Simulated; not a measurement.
# TaAl3 (I4/mmm): settings compared

One crystal, TaAl3, is run at these levels: PBEsol, PBEsol+D3(BJ), PBEsol+D3(BJ)-ATM, PBEsol+D4; tasks: relaxation of cell and atoms.

All numbers are computed with an electronic-structure code; they aren't measurements. Logs are shortened: lines on timing, memory, paths and dates and some standing lists are left out, and cuts for length are marked.

## 1. Starting point

Symmetry: I4/mmm, No. 139, tetragonal system. Conventional cell: a = 3.841 Å, b = 3.841 Å, c = 8.540 Å, α = 90.00°, β = 90.00°, γ = 90.00°. Ta (site symmetry 4/mmm) is surrounded by 12 Al at 2.72 to 2.87 Å. Al (site symmetry -4m2) has 8 Al at 2.72 to 2.87 Å and 4 Ta at 2.87 Å as nearest neighbours. Al (site symmetry 4/mmm) is surrounded by 4 Ta at 2.72 Å and 8 Al at 2.87 Å.

## 2. Relaxation of cell and atoms, PBEsol

input.yaml reads:

```yaml
crystal:
  lattice:
    - [-1.9206, 1.9206, 4.2701]
    - [1.9206, -1.9206, 4.2701]
    - [1.9206, 1.9206, -4.2701]
  atoms:
    - { symbol: Ta, position: [0.5, 0.5, 0.0] }
    - { symbol: Al, position: [0.25, 0.75, 0.5] }
    - { symbol: Al, position: [0.75, 0.25, 0.5] }
    - { symbol: Al, position: [0.0, 0.0, 0.0] }
hamiltonian:
  xc: pbesol
  pseudopotentials: { kind: paw }
kpoints:
  mp_grid: { grid: [10, 10, 10] }
scf:
  occupations: { method: fermi_dirac, width: 0.05 }
output:
  forces: true
  stress: true
  eigenvalues: true
relax:
  f_tol: 0.01
  max_steps: 40
  cell: { stress_tol: 0.05 }
```

Potentials or basis: built-in PAW.

Launch:

```bash
$ dft run input.yaml --threads 2 --pin off --max-ram 5632MiB --backend cpu --events-out ev --progress --plain --runs-dir out
```

Log:

```text
Warning: RAYON_NUM_THREADS=2 ignored (pool sized by the plan → 2); use --threads N
Engine: dft, x86_64-unknown-linux-gnu
Pseudopotentials: kind: paw
Pseudopotential: Ta, paw, valence charge 13, recommended cutoff 420 eV (normal), Ta.paw
Pseudopotential: Al, paw, valence charge 3, recommended cutoff 420 eV (normal), Al.paw
Functional definition: PBEsol
  exchange = pbesol_x
  correlation = pbesol_c
Crystal: 4 atoms, lattice volume = 63.005 Å³
Basis set: ecut = 420 eV, 1219 PW (Γ), exchange–correlation on 72×72×72 points (8 copies of the dense FFT grid, shifted against one another)
Bands: 15, of which v1, the nominal top of the filled ones, is band 11 counted from 1 (10 counted from 0)
Symmetry: 16 space group operations
Space group: I4/mmm (ITA 139), of the structure as read, at distance tolerance 4.0e-5 Å
k-points: 102 of 1000
Non-local potential: Ta, projectors of the file, l = 0: 3, l = 1: 2, l = 2: 2, l = 3: 1
Non-local potential: Al, projectors of the file, l = 0: 2, l = 1: 2, l = 2: 1
PAW form: soft (Blöchl's): semilocal exchange-correlation on the pseudo side does not see the compensation charge
PAW frozen core: Ta, regenerated for the run's functional, and the local potential with it (the file was generated under x = pbe(κ = 0.804, μ = 0.2195149727645171), c = pbe(β = 0.06672455060314922))
PAW frozen core: Al, regenerated for the run's functional, and the local potential with it (the file was generated under x = pbe(κ = 0.804, μ = 0.2195149727645171), c = pbe(β = 0.06672455060314922))
PAW one-centre angular grid: Ta, 590 points (default); XC on 64 Gauss nodes
PAW one-centre angular grid: Al, 110 points (default); XC on 64 Gauss nodes
Initial density: superposition of atomic densities (neutral atoms: chi_scale 0, normalization atom), corrected by the library's trained network
Initial wavefunctions: pseudopotential atomic-orbital guess
Functional: x = pbesol(κ = 0.804, μ = 0.12345679012345678), c = pbesol(β = 0.046)
SCF iter   1: F=—  HF=-11381.416551 eV  |F-HF|=—  |Δ(HF+E_count)|=         —  Δρ=3.49e-3  dr2=1.59e-2  ethr=1.77e-3  ⟨swp⟩=5.8  Hψ=9296  notcnv=0
preconditioner: auto → Kerker (q_TF=auto, 2.289 Å⁻¹)  [metal: Δε(μ)=0.040 eV  Ē_g=6.083 eV  σ=0.050 eV  W_gap=0.19  n_scr=10 (ndim 8)  ℏωp=17.5 eV  f_vac=0.000  D(μ)=0.68/eV (n_scr^D=0)]
SCF iter   2: F=—  HF=-11381.413790 eV  |F-HF|=—  |Δ(HF+E_count)|=   2.76e-3  Δρ=1.37e-3  dr2=1.53e-3  ethr=7.24e-5  ⟨swp⟩=1.1  Hψ=2371  notcnv=0
SCF iter   3: F=—  HF=-11381.413572 eV  |F-HF|=—  |Δ(HF+E_count)|=   2.19e-4  Δρ=4.35e-4  dr2=1.20e-4  ethr=6.94e-6  ⟨swp⟩=2.1  Hψ=1891  notcnv=0
SCF iter   4: F=—  HF=-11381.413556 eV  |F-HF|=—  |Δ(HF+E_count)|=   1.59e-5  Δρ=5.64e-5  dr2=2.69e-6  ethr=5.44e-7  ⟨swp⟩=2.2  Hψ=2182  notcnv=0
SCF iter   5: F=—  HF=-11381.413564 eV  |F-HF|=—  |Δ(HF+E_count)|=   8.48e-6  Δρ=9.91e-6  dr2=1.27e-7  ethr=1.22e-8  ⟨swp⟩=2.0  Hψ=2216  notcnv=0
SCF iter   6: F=-11381.413564 eV  HF=-11381.413564 eV  |F-HF|=1.02e-9  |Δ(HF+E_count)|=   2.39e-8  Δρ=1.65e-6  dr2=1.88e-9  ethr=4.55e-10  ⟨swp⟩=4.8  Hψ=6320  notcnv=0
SCF 1 converged in 6 iterations: F = -11381.413564 eV  dr2 = 1.88e-9
relax step   1: F+E_penalty+E_count = -11381.41356412 eV  Δ(F+E_penalty+E_count) = +0.000e0 eV  max|allowed force component| = 1.128e-17 eV/Å  Δτ_max = 0.0000 Å  P = -1.462 GPa  Ω = 63.005 Å³  (6 SCF iters, dr2 threshold 1.00e-7 eV, accepted)
Crystal: 4 atoms, lattice volume = 61.783 Å³
Basis set: ecut = 420 eV, 1203 PW (Γ), exchange–correlation on 72×72×72 points (8 copies of the dense FFT grid, shifted against one another)
Initial density: handed on by an earlier stage of this run
Initial wavefunctions: those handed on with the density
iter 1 solved again at ethr=3.99e-6 eV; its pass at ethr=3.10e-3 eV (dr2=8.78e-4 eV) is discarded
SCF iter   1: F=—  HF=-11381.414997 eV  |F-HF|=—  |Δ(HF+E_count)|=         —  Δρ=9.13e-4  dr2=9.88e-4  ethr=3.99e-6  ⟨swp⟩=2.0  Hψ=10107  notcnv=0
preconditioner: auto → Kerker (q_TF=auto, 2.297 Å⁻¹)  [metal: Δε(μ)=0.035 eV  Ē_g=6.182 eV  σ=0.050 eV  W_gap=0.17  n_scr=10 (ndim 8)  ℏωp=17.7 eV  f_vac=0.000  D(μ)=0.68/eV (n_scr^D=0)]
SCF iter   2: F=—  HF=-11381.414726 eV  |F-HF|=—  |Δ(HF+E_count)|=   2.70e-4  Δρ=4.70e-4  dr2=2.09e-4  ethr=3.99e-6  ⟨swp⟩=2.1  Hψ=1840  notcnv=0
SCF iter   3: F=—  HF=-11381.414633 eV  |F-HF|=—  |Δ(HF+E_count)|=   9.33e-5  Δρ=1.26e-4  dr2=1.40e-5  ethr=9.48e-7  ⟨swp⟩=2.3  Hψ=2102  notcnv=0
SCF iter   4: F=—  HF=-11381.414628 eV  |F-HF|=—  |Δ(HF+E_count)|=   5.31e-6  Δρ=3.04e-5  dr2=6.51e-7  ethr=6.36e-8  ⟨swp⟩=2.2  Hψ=2151  notcnv=0
SCF iter   5: F=-11381.414627 eV  HF=-11381.414627 eV  |F-HF|=1.25e-9  |Δ(HF+E_count)|=   2.77e-7  Δρ=2.44e-6  dr2=2.97e-9  ethr=1.82e-9  ⟨swp⟩=5.0  Hψ=6638  notcnv=0
SCF 2 converged in 5 iterations: F = -11381.414627 eV  dr2 = 2.97e-9
relax step   2: F+E_penalty+E_count = -11381.41462723 eV  Δ(F+E_penalty+E_count) = -1.063e-3 eV  max|allowed force component| = 1.041e-17 eV/Å  Δτ_max = 0.0000 Å  P = +1.244 GPa  Ω = 61.783 Å³  energy of the carried Pulay correction = +4.790e-4 eV  (5 SCF iters, dr2 threshold 4.00e-7 eV, accepted)
Crystal: 4 atoms, lattice volume = 62.339 Å³
iter 1 solved again at ethr=8.91e-7 eV; its pass at ethr=3.10e-3 eV (dr2=1.96e-4 eV) is discarded
SCF iter   1: F=—  HF=-11381.417043 eV  |F-HF|=—  |Δ(HF+E_count)|=         —  Δρ=4.76e-4  dr2=2.38e-4  ethr=8.91e-7  ⟨swp⟩=2.0  Hψ=9985  notcnv=0
preconditioner: auto → Kerker (q_TF=auto, 2.294 Å⁻¹)  [metal: Δε(μ)=0.039 eV  Ē_g=6.146 eV  σ=0.050 eV  W_gap=0.19  n_scr=10 (ndim 8)  ℏωp=17.6 eV  f_vac=0.000  D(μ)=0.72/eV (n_scr^D=0)]
SCF iter   2: F=—  HF=-11381.416986 eV  |F-HF|=—  |Δ(HF+E_count)|=   5.76e-5  Δρ=2.55e-4  dr2=5.93e-5  ethr=8.91e-7  ⟨swp⟩=2.0  Hψ=1877  notcnv=0
SCF iter   3: F=—  HF=-11381.416959 eV  |F-HF|=—  |Δ(HF+E_count)|=   2.71e-5  Δρ=5.72e-5  dr2=3.14e-6  ethr=2.70e-7  ⟨swp⟩=2.6  Hψ=2229  notcnv=0
SCF iter   4: F=-11381.416957 eV  HF=-11381.416957 eV  |F-HF|=1.11e-7  |Δ(HF+E_count)|=   1.16e-6  Δρ=1.38e-5  dr2=1.51e-7  ethr=1.82e-9  ⟨swp⟩=6.1  Hψ=6974  notcnv=0
SCF 3 converged in 4 iterations: F = -11381.416957 eV  dr2 = 1.51e-7
relax step   3: F+E_penalty+E_count = -11381.41695738 eV  Δ(F+E_penalty+E_count) = -2.330e-3 eV  max|allowed force component| = 1.561e-17 eV/Å  Δτ_max = 0.0000 Å  P = -0.018 GPa  Ω = 62.339 Å³  energy of the carried Pulay correction = +2.581e-4 eV  (4 SCF iters, dr2 threshold 4.00e-7 eV, accepted)
Initial wavefunctions: pseudopotential atomic-orbital guess (no wavefunctions were taken with the density)
iter 1 solved again at ethr=4.29e-8 eV; its pass at ethr=3.10e-3 eV (dr2=9.44e-6 eV) is discarded
SCF iter   1: F=—  HF=-11381.416705 eV  |F-HF|=—  |Δ(HF+E_count)|=         —  Δρ=1.77e-5  dr2=1.64e-7  ethr=4.29e-8  ⟨swp⟩=3.0  Hψ=13518  notcnv=0
preconditioner: auto → Kerker (q_TF=auto, 2.294 Å⁻¹)  [metal: Δε(μ)=0.034 eV  Ē_g=6.146 eV  σ=0.050 eV  W_gap=0.17  n_scr=10 (ndim 8)  ℏωp=17.6 eV  f_vac=0.000  D(μ)=0.71/eV (n_scr^D=0)]
SCF iter   2: F=—  HF=-11381.416714 eV  |F-HF|=—  |Δ(HF+E_count)|=   9.00e-6  Δρ=9.65e-6  dr2=4.57e-8  ethr=7.47e-10  ⟨swp⟩=2.4  Hψ=2436  notcnv=0
SCF iter   3: F=—  HF=-11381.416714 eV  |F-HF|=—  |Δ(HF+E_count)|=   1.45e-8  Δρ=2.11e-6  dr2=3.55e-9  ethr=2.08e-10  ⟨swp⟩=2.0  Hψ=2190  notcnv=0
SCF iter   4: F=-11381.416714 eV  HF=-11381.416714 eV  |F-HF|=9.09e-12  |Δ(HF+E_count)|=   1.61e-9  Δρ=3.89e-7  dr2=3.92e-11  ethr=1.00e-12  ⟨swp⟩=3.9  Hψ=6648  notcnv=0
SCF 4 converged in 4 iterations: F = -11381.416714 eV  dr2 = 3.92e-11
relax step   4: F+E_penalty+E_count = -11381.41671399 eV  Δ(F+E_penalty+E_count) = +2.434e-4 eV  max|allowed force component| = 1.995e-17 eV/Å  Δτ_max = 0.0000 Å  P = -0.025 GPa  Ω = 62.339 Å³  stress off target by 4.75e-2 GPa  SCF on the basis re-selected at this cell (its energy is not comparable with the rows above)  (4 SCF iters)
basis re-selected at this cell: Δ(F+E_penalty+E_count) = +2.434e-4 eV, ΔP = -0.007 GPa vs the last step (what re-selecting the basis moved, of the pressure what is left beyond the Pulay correction that the steps carried, after the strain that the cell walked since its last selection, with what the two solves' SCF thresholds leave and, on support functions, any second-order correction that the steps lacked; it is no measure of the basis error at this ecutwfc). This SCF's stress stands 4.75e-2 GPa from its target on what of the cell is left free (relax.cell.stress_tol is 5.00e-2 GPa) and its largest allowed force component is 1.99e-17 eV/Å (relax.f_tol is 1.00e-2 eV/Å): within both
SCF converged after 4 iterations
Free energy (F): -11381.416714 eV
Harris-Foulkes:  -11381.416714 eV  (|F-HF|=9.09e-12)
Internal energy: -11381.410904 eV  (E = F + TS)
E sigma→0 (E₀):  -11381.413809 eV
Entropy (-TS):   -0.005810 eV (-1.453 meV/atom)
Fermi energy:    11.852121 eV
--- Per-component energies (eV) ---
  E_band       = -135.540323
  E_kinetic    = 440.157990
  E_local      = -958.402932  (includes V_loc(G=0)·N_el)
  E_nonlocal   = 49.508951
  E_hartree    = 377.412897
  E_xc         = -337.404865
  E_vxc        = -294.142573  (∫ρ·V_xc dr)
  E_paw        = -9637.900410  (= ΣΔE_a)
  E_vpaw       = -127.487782  (= ΣTr[D̂ρ^β])
  E_aug_tail   = 0.000132  (compensation charges beyond the density's cutoff)
  E_ewald      = -1315.053730
  E_core_change = 0.271064  (= ΣΔE_core)
  E_smearing   = -0.005810  (= −TS)
  E_closure    = 0.000000  (closes the sum)
  Σ components = -11381.416714   (vs F -11381.416714, Δ=0.00e0)
--- Forces (eV/Å), atoms counted from 1 ---
  atom   1  Ta     0.00000000     0.00000000    -0.00000000
  atom   2  Al     0.00000000     0.00000000     0.00000000
  atom   3  Al     0.00000000     0.00000000     0.00000000
  atom   4  Al     0.00000000     0.00000000    -0.00000000
  max |Σ_I F_I| component: 4.51e-17 eV/Å
--- Stress (GPa, compression-positive) ---
       -0.014310       0.000000      -0.000000
        0.000000      -0.014310      -0.000000
       -0.000000      -0.000000      -0.047485
  P = ⅓ Tr σ = -0.0254 GPa (-0.254 kbar)
--- Band table (eV; the first three rows and the last of 102) ---
  k-point 0: bands = ["-55.7106", "-22.3399", "-22.3399", "-22.1586", "0.8682", "7.8105", "8.8442", "8.9415", "9.5918", "9.5918", "12.0035", "13.1637", "13.1637", "13.6284", "13.8122"]
  k-point 1: bands = ["-55.7104", "-22.3448", "-22.3441", "-22.1579", "1.0974", "8.0195", "8.4135", "8.8768", "9.0241", "10.0481", "10.9135", "13.4358", "13.4447", "13.6399", "14.4482"]
  k-point 2: bands = ["-55.7100", "-22.3571", "-22.3550", "-22.1562", "1.7667", "7.9447", "8.0321", "8.5446", "8.7689", "9.3622", "10.3750", "13.3880", "13.6495", "13.9775", "15.7684"]
  k-point 101: bands = ["-55.7105", "-22.3403", "-22.3403", "-22.1642", "2.9935", "3.1324", "8.3799", "10.4824", "10.4824", "10.5319", "11.8039", "11.8039", "12.2085", "14.7480", "17.1444"]
--- Relaxed structure (3 steps of the walk, 3 accepted, 1 SCFs on fresh bases) ---
  F+E_penalty+E_count = -11381.41671399 eV   max|allowed force component| = 1.995e-17 eV/Å   (the final SCF, on the basis selected at the relaxed cell)
  cell:  # Å, volume = 62.3394 Å³
    - [-1.9145092486370603, 1.9145092486370603, 4.251945969787335]
    - [1.9145092486370603, -1.9145092486370603, 4.251945969787335]
    - [1.9145092486370603, 1.9145092486370603, -4.251945969787335]
  atoms:
    - { symbol: Ta, position: [0.5, 0.5, 2.8442876626175515e-35] }
    - { symbol: Al, position: [0.25000000000000006, 0.75, 0.5] }
    - { symbol: Al, position: [0.75, 0.25000000000000006, 0.5] }
    - { symbol: Al, position: [1.958545205993606e-36, 2.311083343072455e-35, 2.5069378636718157e-35] }
```

Wall time 15 s (2 threads of Intel Xeon Platinum 8488C (Sapphire Rapids), shared host); peak memory 0.5 GiB.

Results:

```yaml
Free_energy: -11381.4167 eV
Relaxed_volume: 15.58 Å³/atom
Relaxed_cell: a = 5.041 Å, b = 5.041 Å, c = 5.041 Å, α = 135.36°, β = 135.36°, γ = 64.98°
Space_group_after_relaxing_to_0.05_Å: I4/mmm (No. 139)
Energy_gained_by_relaxing: 0.8 meV/atom
Ionic_steps: 4
Pressure_after_relaxing: 0.0 GPa
Band_gap_on_the_k_mesh: none (metal or under the smearing width)
```

The path:
```
step  energy change (eV)  largest force (eV/Å)  volume (Å³)
   1              0.0000                0.0000        63.00
   2             -0.0011                0.0000        61.78
   3             -0.0034                0.0000        62.34
   4             -0.0032                0.0000        62.34
```

Final structure:
```
CELL_PARAMETERS angstrom
-1.91451 1.91451 4.25195
1.91451 -1.91451 4.25195
1.91451 1.91451 -4.25195
ATOMIC_POSITIONS crystal
Ta 0.50000 0.50000 0.00000
Al 0.25000 0.75000 0.50000
Al 0.75000 0.25000 0.50000
Al 0.00000 0.00000 0.00000
```

Caveat: the plane-wave basis is chosen anew once the cell has moved, so the energies of steps on either side of that aren't comparable; the PAW data sets come from PBE, with cores solved anew for the run's functional, which leaves a small shift of forces and pressure. Spin-orbit coupling is left out, which matters for the levels of Ta.

## 3. Relaxation of cell and atoms, PBEsol+D3(BJ)

input.yaml: that of step 2 with these lines changed.

```diff
@@ -13,2 +13,3 @@
   pseudopotentials: { kind: paw }
+  dispersion: d3bj
 kpoints:
```

Potentials or basis: built-in PAW.

Launch:

```bash
$ dft run input.yaml --threads 2 --pin off --max-ram 5632MiB --backend cpu --events-out ev --progress --plain --runs-dir out
```

It took 25 s on 2 threads of Intel Xeon Platinum 8488C (Sapphire Rapids), shared host; peak memory 0.49 GiB.

The run converged. Its results:

```yaml
Free_energy: -11383.2182 eV
Relaxed_volume: 15.07 Å³/atom
Relaxed_cell: a = 4.984 Å, b = 4.984 Å, c = 4.984 Å, α = 135.34°, β = 135.34°, γ = 65.01°
Space_group_after_relaxing_to_0.05_Å: I4/mmm (No. 139)
Energy_gained_by_relaxing: 13.2 meV/atom
Ionic_steps: 7
Pressure_after_relaxing: 0.0 GPa
Band_gap_on_the_k_mesh: none (metal or under the smearing width)
```

The path:
| step | energy change (eV) | largest force (eV/Å) | volume (Å³) |
| --- | --- | --- | --- |
| 1 | 0.0000 | 0.0000 | 63.00 |
| 2 | -0.0120 | 0.0000 | 58.17 |
| 3 | -0.0531 | 0.0000 | 60.43 |
| 4 | -0.0534 | 0.0000 | 60.31 |
| 5 | -0.0526 | 0.0000 | 60.31 |
| 6 | -0.0526 | 0.0000 | 60.29 |
| 7 | -0.0526 | 0.0000 | 60.29 |

Final structure:
```
CELL_PARAMETERS angstrom
-1.89370 1.89370 4.20299
1.89370 -1.89370 4.20299
1.89370 1.89370 -4.20299
ATOMIC_POSITIONS crystal
Ta 0.50000 0.50000 0.00000
Al 0.25000 0.75000 0.50000
Al 0.75000 0.25000 0.50000
Al 0.00000 0.00000 0.00000
```

Levels at points of the mesh, in eV from the Fermi level:
```
              k point  band 7  band 8  band 9  band 10  band 11  band 12  band 13  band 14  band 15
   (0.00, 0.00, 0.00)   -3.05   -3.02   -2.33    -2.33     0.16     1.38     1.38     1.96     1.98
  (0.00, 0.00, -0.50)   -5.47   -4.29   -3.48    -3.09    -2.24     1.20     2.20     2.53     2.91
  (0.00, -0.50, 0.00)   -4.97   -3.27   -2.34    -1.40    -0.34     1.66     1.70     2.61     3.21
(-0.50, -0.50, -0.50)   -3.58   -1.37   -1.37    -1.36    -0.06    -0.06     0.38     2.96     5.43
```

Caveat: the plane-wave basis is chosen anew once the cell has moved, so the energies of steps on either side of that aren't comparable; pairwise dispersion overbinds metals, which lowers pressure and volume; the PAW data sets come from PBE, with cores solved anew for the run's functional, which leaves a small shift of forces and pressure. The run has no spin-orbit coupling, so splittings on Ta are missing.

## 4. Relaxation of cell and atoms, PBEsol+D3(BJ)-ATM

input.yaml: that of step 3 with these lines changed.

```diff
@@ -13,3 +13,3 @@
   pseudopotentials: { kind: paw }
-  dispersion: d3bj
+  dispersion: d3bjatm
 kpoints:
```

Launch:

```bash
$ dft run input.yaml --threads 2 --pin off --max-ram 5632MiB --backend cpu --events-out ev --progress --plain --runs-dir out
```

It took 26 s on 2 threads of Intel Xeon Platinum 8488C (Sapphire Rapids), shared host; peak memory 0.5 GiB.

It converged, with:

```
Free energy                            : -11383.0838 eV
Relaxed volume                         : 15.14 Å³/atom
Relaxed cell                           : a = 4.992 Å, b = 4.992 Å, c = 4.992 Å, α = 135.34°, β = 135.34°, γ = 65.00°
Space group after relaxing (to 0.05 Å) : I4/mmm (No. 139)
Energy gained by relaxing              : 10.5 meV/atom
Ionic steps                            : 7
Pressure after relaxing                : 0.0 GPa
Band gap on the k mesh                 : none (metal or under the smearing width)
```

The path:
```
step  energy change (eV)  largest force (eV/Å)  volume (Å³)
   1              0.0000                0.0000        63.00
   2             -0.0094                0.0000        58.66
   3             -0.0425                0.0000        60.70
   4             -0.0427                0.0000        60.60
   5             -0.0419                0.0000        60.60
   6             -0.0419                0.0000        60.58
   7             -0.0419                0.0000        60.58
```

Final structure:
```xyz
4
Lattice="-1.8967 1.8967 4.2100 1.8967 -1.8967 4.2100 1.8967 1.8967 -4.2100" Properties=species:S:1:pos:R:3 pbc="T T T"
Ta    0.0000    0.0000    4.2100
Al    1.8967    0.0000    2.1050
Al    0.0000    1.8967    2.1050
Al    0.0000    0.0000    0.0000
```

Levels at points of the mesh, in eV from the Fermi level:
```csv
k point,band 9,band 10,band 11,band 12,band 13,band 14
"(0.00, 0.00, 0.00)",-2.32,-2.32,0.16,1.37,1.37,1.94
"(0.00, 0.00, -0.50)",-3.47,-3.09,-2.23,1.18,2.18,2.52
"(0.00, -0.50, 0.00)",-2.33,-1.40,-0.34,1.65,1.69,2.60
"(-0.50, -0.50, -0.50)",-1.37,-1.35,-0.06,-0.06,0.37,2.95
```

Caveat: the plane-wave basis is chosen anew once the cell has moved, so the energies of steps on either side of that aren't comparable; pairwise dispersion overbinds metals, which lowers pressure and volume; the PAW data sets come from PBE, with cores solved anew for the run's functional, which leaves a small shift of forces and pressure.

[end of part 1 of 2]
